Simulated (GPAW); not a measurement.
# GeAs (I4mm) in GPAW: convergence with basis set

Aim: find how far basis set must go before the results for GeAs settle, at PBE. This setting moves, with any that are tied to it; all else stays.

All numbers are computed with GPAW 26.7.0; they aren't measurements. Logs are shortened: lines on timing, memory, paths and dates and some standing lists are left out, and cuts for length are marked. The log counts tension as positive stress, the text compression.

## (1) Starting point

It takes space group I4mm (No. 107, tetragonal). The conventional cell has a = 3.733 Å, b = 3.733 Å, c = 6.058 Å, α = 90.00°, β = 90.00°, γ = 90.00°. As (site symmetry 4mm) is surrounded by 5 Ge at 2.53 to 2.69 Å. Around Ge (site symmetry 4mm) lie 5 As at 2.53 to 2.69 Å.

Measurements of this composition are mostly on another form, of space group No. 12.

## (2) With basis set lcao:sz(dzp)

File run.py:

```python
from ase.dft.bandgap import bandgap
from ase.io import read, write
from gpaw import GPAW

atoms = read('POSCAR')

calc = GPAW(mode='lcao',
            h=0.16,
            basis='sz(dzp)',
            xc='PBE',
            kpts={'size': (8, 8, 8), 'gamma': True},
            occupations={'name': 'fermi-dirac', 'width': 0.05},
            convergence={'density': 1e-05, 'energy': 1e-05},
            maxiter=100,
            txt='gpaw.txt')
atoms.calc = calc
energy = atoms.get_potential_energy()
forces = atoms.get_forces()
calc.write('gs.gpw')
write('result.traj', atoms)
print(f'Energy: {energy:.6f} eV')
print('Forces (eV/A):')
print(forces.round(4))
print('Fermi level:', round(calc.get_fermi_level(), 4), 'eV')
print(f'Gap: {bandgap(calc)[0]:.4f} eV, direct: {bandgap(calc, direct=True)[0]:.4f} eV')
```

File POSCAR:

```
GeAs
1.0
   -1.8665950000      1.8665950000      3.0290370000
    1.8665950000     -1.8665950000      3.0290370000
    1.8665950000      1.8665950000     -3.0290370000
As Ge
1 1
Direct
    0.4159460000      0.4159460000      0.0000000000
    0.9980540000      0.9980540000      0.0000000000
```

Potentials or basis: GPAW PAW data sets (gpaw-data 1.2.1), lcao:sz(dzp).

The run is started by

```
$ OMP_NUM_THREADS=1 python run.py
```

gpaw.txt:

```text
__  _  _
 | _ |_)|_||  |
 |__||  | ||/\| - 26.7.0

Input parameters:
  mode=LCAO(),
  basis={'default': 'sz(dzp)'},
  convergence={'density': 1e-05, 'energy': 1e-05},
  h=0.16,
  kpts=MonkhorstPack(size=(8, 8, 8), gamma=True),
  maxiter=100,
  occupations=Occupations(name='fermi-dirac', width=0.05),
  xc=XC(name='PBE')

       Ge

       As

Atoms  # Å, Bohr magnetons
|   | symbol |         x |         y |        z |    initial magnetic moments |
|---|--------|-----------|-----------|----------|-----------------------------|
| 0 |     As | -0.000000 |  0.000000 | 2.519832 | ( 0.0000,  0.0000,  0.0000) |
| 1 |     Ge |  0.000000 | -0.000000 | 6.046285 | ( 0.0000,  0.0000,  0.0000) |

Unit cell  # Å
| periodic |         x |         y |         z |  lengths |     angles |
|----------|-----------|-----------|-----------|----------|------------|
|      yes | -1.866595 |  1.866595 |  3.029037 | 4.017887 | 124.635043 |
|      yes |  1.866595 | -1.866595 |  3.029037 | 4.017887 | 124.635043 |
|      yes |  1.866595 |  1.866595 | -3.029037 | 4.017887 |  82.143403 |

Number of symmetries: 8
Symmetry operations  # r_c * U_cc + t_c -> r_c
|   | kind |            matrix            |
|---|------|------------------------------|
| 0 |  σ   |  1, 1, 1,  0, 0,-1,  0,-1, 0 |
| 1 |  C4  |  1, 1, 1,  0, 0,-1, -1, 0, 0 |
| 2 |  E   |  1, 0, 0,  0, 1, 0,  0, 0, 1 |
| 3 |  σ   |  1, 0, 0,  0, 1, 0, -1,-1,-1 |
| 4 |  σ   |  0, 1, 0,  1, 0, 0,  0, 0, 1 |
| 5 |  C2  |  0, 1, 0,  1, 0, 0, -1,-1,-1 |
| 6 |  C4  |  0, 0,-1,  1, 1, 1,  0,-1, 0 |
| 7 |  σ   |  0, 0,-1,  1, 1, 1, -1, 0, 0 |

BZ-sampling:
  Number of BZ points: 512
  Number of IBZ points: 59

  Monkhorst-Pack size: [8, 8, 8]
  Monkhorst-Pack shift: [0.0625, 0.0625, 0.0625]

K-points  # in reciprocal-cell coordinates
|     |                                coordinates |     weight |
|-----|--------------------------------------------|------------|
|   0 | (  0.00000000,   0.00000000,   0.00000000) | 0.00195312 |
|   1 | (  0.12500000,  -0.12500000,   0.00000000) | 0.00781250 |
|   2 | (  0.12500000,  -0.12500000,   0.12500000) | 0.00781250 |
[... 256 lines left out ...]
        l=0, rc=6.6406 Bohr: 4s-sz confined orbital
        l=1, rc=8.9688 Bohr: 4p-sz confined orbital
      Number of RI-basis functions 0

Reference energy: -118600.611453  # eV

eigensolver:
  <gpaw.new.lcao.eigensolver.LCAOEigensolver object>
density mixing:
  MSR1-Mixer
  Pratt-step length: 0.05
  Maximum mixing coefficient: 0.75
  Old densities: 10
  SVD Regularization: 0.005
  Good broyden scale: 1.0
  Trust region scale: 1.0
  Backstep threshold: 4.0
  History deletion threshold: 6.0
  Fourier metric: weight=20.0, sigma=0.015

occupation numbers:
  Fermi-Dirac:
    width: 0.0500  # eV

FastPoissonSolver using
    Stencil: 12*3+1=37 point O(h^6) finite-difference Laplacian
    FFT axes: [np.int64(0), np.int64(1), np.int64(2)]
    FST axes: []

xc functional:
  name: PBE with 2 nearest neighbor stencil
interpolation: tri-quintic # 5. degree polynomial

convergence criteria:
- Maximum integral of absolute [dens]ity change: 1e-05 electrons / valence electron
- Maximum [total energy] change in last 3 cyles: 1e-05 eV / valence electron
- Maximum integral of absolute [eigenst]ate change: 4e-08 eV^2 / valence electron
maximum number of iterations: 100

SCF iterations
|iter     | |      energy | eigst |  dens |
|---------|-|-------------|-------|-------|
|iter:   1| |   -8.349419 |      c|       |
|iter:   2| |   -8.344818 |      c| -1.29 |
|iter:   3| |   -8.315248 |      c| -1.32 |
|iter:   4| |   -8.313944 |      c| -1.93 |
|iter:   5| |   -8.313851 |      c| -2.62 |
|iter:   6| |   -8.313845 |      c| -3.29 |
|iter:   7| |   -8.313845c|      c| -4.53 |
|iter:   8| |   -8.313845c|      c| -4.96 |
|iter:   9| |   -8.313845c|      c| -6.38c|

Converged in 9 steps
Energy contributions relative to reference atoms: (reference = -118600.611453)

Energy contributions:
  Kinetic:          18.205863
  Coulomb:         -16.827530
  Zero:             -0.001163
  External:          0.000000
  Xc:               -9.688253
  Entropy:          -0.005525
  Spinorbit:         0.000000
  ----------------------------
  Free energy:      -8.316608
  Extrapolated:     -8.313845

dipole moment: (-12.320760, -12.320760, 38.764829)  # |e|*Ang

Fermi level: 6.831
Eigenvalues  # (at kpt = [0.000, 0.000, 0.000])
| band index |      eig [eV] | occ [0-2] |
|------------|---------------|-----------|
|          0 |        -7.111 |     2.000 |
|          1 |         3.693 |     2.000 |
|          2 |         5.543 |     2.000 |
|          3 |         5.543 |     2.000 |
|          4 |         6.080 |     2.000 |
|          5 |        10.153 |     0.000 |
|          6 |        12.227 |     0.000 |
|          7 |        12.227 |     0.000 |

No gap
No difference between direct/indirect transitions

Forces  # eV/Ang
|       x |       y |        z |
|---------|---------|----------|
| 0.00000 | 0.00000 |  0.31292 |  # As   0
| 0.00000 | 0.00000 | -0.31110 |  # Ge   1

# Writing to gs.gpw (mode='')
```

stdout:

```text
<dir> UserWarning: Initial realspace grid (20,20,16) inconsistent with symmetries.
  warnings.warn(
<dir> UserWarning: Using symmetrized grid: (20,20,20).

  warnings.warn('Using symmetrized grid: ({},{},{}).\n'.format(*N_c))
Energy: -8.313845 eV
Forces (eV/A):
[[ 0.      0.      0.3129]
 [ 0.      0.     -0.3111]]
Fermi level: 6.8314 eV
Gap: 0.0000 eV, direct: 0.0000 eV
```

Wall time 24 s (1 thread of Arm Neoverse V2, shared host); peak memory 0.16 GiB.

Results:

```
Free energy            : -8.3166 eV
Largest force          : 0.313 eV/Å
Band gap on the k mesh : none (metal or under the smearing width)
```

## (3) With basis set lcao:szp(dzp)

run.py, as its differences from that of step 2:

```diff
@@ -8,3 +8,3 @@
             h=0.16,
-            basis='sz(dzp)',
+            basis='szp(dzp)',
             xc='PBE',
```

POSCAR is that of step 2.

Potentials or basis: GPAW PAW data sets (gpaw-data 1.2.1), lcao:szp(dzp).

The run is started by

```
$ OMP_NUM_THREADS=1 python run.py
```

Wall time 91 s (1 thread of Arm Neoverse V2, shared host); peak memory 0.17 GiB.

Results:

* Free energy: -8.7024 eV
* Largest force: 0.172 eV/Å
* Band gap on the k mesh: none (metal or under the smearing width)

## (4) With basis set lcao:dz(dzp)

run.py, as its differences from that of step 3:

```diff
@@ -8,3 +8,3 @@
             h=0.16,
-            basis='szp(dzp)',
+            basis='dz(dzp)',
             xc='PBE',
```

POSCAR is that of step 3.

Potentials or basis: GPAW PAW data sets (gpaw-data 1.2.1), lcao:dz(dzp).

The run is started by

```
$ OMP_NUM_THREADS=1 python run.py
```

Wall time 34 s (1 thread of Arm Neoverse V2, shared host); peak memory 0.16 GiB.

Results:

```
Free energy            : -8.5650 eV
Largest force          : 0.137 eV/Å
Band gap on the k mesh : none (metal or under the smearing width)
```

## (5) With basis set lcao:dzp

run.py, as its differences from that of step 4:

```diff
@@ -8,3 +8,3 @@
             h=0.16,
-            basis='dz(dzp)',
+            basis='dzp',
             xc='PBE',
```

POSCAR is that of step 4.

Potentials or basis: GPAW PAW data sets (gpaw-data 1.2.1), lcao:dzp.

The run is started by

```
$ OMP_NUM_THREADS=1 python run.py
```

Wall time 1.9 min (1 thread of Arm Neoverse V2, shared host); peak memory 0.17 GiB.

It converged, with:

```yaml
Free_energy: -8.8614 eV
Largest_force: 0.048 eV/Å
Band_gap_on_the_k_mesh: none (metal or under the smearing width)
```

## (6) With basis set fd

run.py, as its differences from that of step 5:

```diff
@@ -6,5 +6,4 @@
 
-calc = GPAW(mode='lcao',
+calc = GPAW(mode='fd',
             h=0.16,
-            basis='dzp',
             xc='PBE',
@@ -12,2 +11,3 @@
             occupations={'name': 'fermi-dirac', 'width': 0.05},
+            nbands=12,
             convergence={'density': 1e-05, 'energy': 1e-05},
```

POSCAR is that of step 5.

Potentials or basis: GPAW PAW data sets (gpaw-data 1.2.1), fd.

The run is started by

```
$ OMP_NUM_THREADS=1 python run.py
```

Wall time 34 s (1 thread of Arm Neoverse V2, shared host); peak memory 0.29 GiB.

Results (log left out):

| Item | Value |
| --- | --- |
| Free energy | -9.0673 eV |
| Largest force | 0.008 eV/Å |
| Band gap on the k mesh | none (metal or under the smearing width) |

## (7) With basis set pw

run.py, as its differences from that of step 6:

```diff
@@ -2,3 +2,4 @@
 from ase.io import read, write
-from gpaw import GPAW
+from ase.units import GPa
+from gpaw import GPAW, PW
 
@@ -6,4 +7,3 @@
 
-calc = GPAW(mode='fd',
-            h=0.16,
+calc = GPAW(mode=PW(600),
             xc='PBE',
@@ -18,2 +18,3 @@
 forces = atoms.get_forces()
+stress = atoms.get_stress()
 calc.write('gs.gpw')
@@ -23,2 +24,3 @@
 print(forces.round(4))
+print('Stress (GPa):', (stress / GPa).round(3))
 print('Fermi level:', round(calc.get_fermi_level(), 4), 'eV')
```

POSCAR is that of step 6.

Potentials or basis: GPAW PAW data sets (gpaw-data 1.2.1), pw.

The run is started by

```
$ OMP_NUM_THREADS=1 python run.py
```

Wall time 16 s (1 thread of Arm Neoverse V2, shared host); peak memory 0.17 GiB.

Results (log left out):

```
Free energy            : -9.0745 eV
Pressure               : 0.1 GPa
Largest force          : 0.005 eV/Å
Band gap on the k mesh : none (metal or under the smearing width)
```

## (8) Result

```csv
basis set,"energy less the tightest run, at zero smearing (meV/atom)",largest force (eV/Å),SCF cycles,CPU time (s),peak memory (GiB)
lcao:sz(dzp),378.71,0.313,9,24,0.16
lcao:szp(dzp),186.05,0.172,9,91,0.17
lcao:dz(dzp),254.63,0.137,9,34,0.16
lcao:dzp,106.59,0.048,9,110,0.17
fd,3.62,0.008,10,34,0.29
pw,0.00,0.005,9,16,0.17
```

Against the tightest run, the largest force stays within 0.005 eV/Å from fd on. Not settled before the last step: the energy (to 1 meV/atom). The tightest run that finished is the yardstick and may itself not be fully converged.
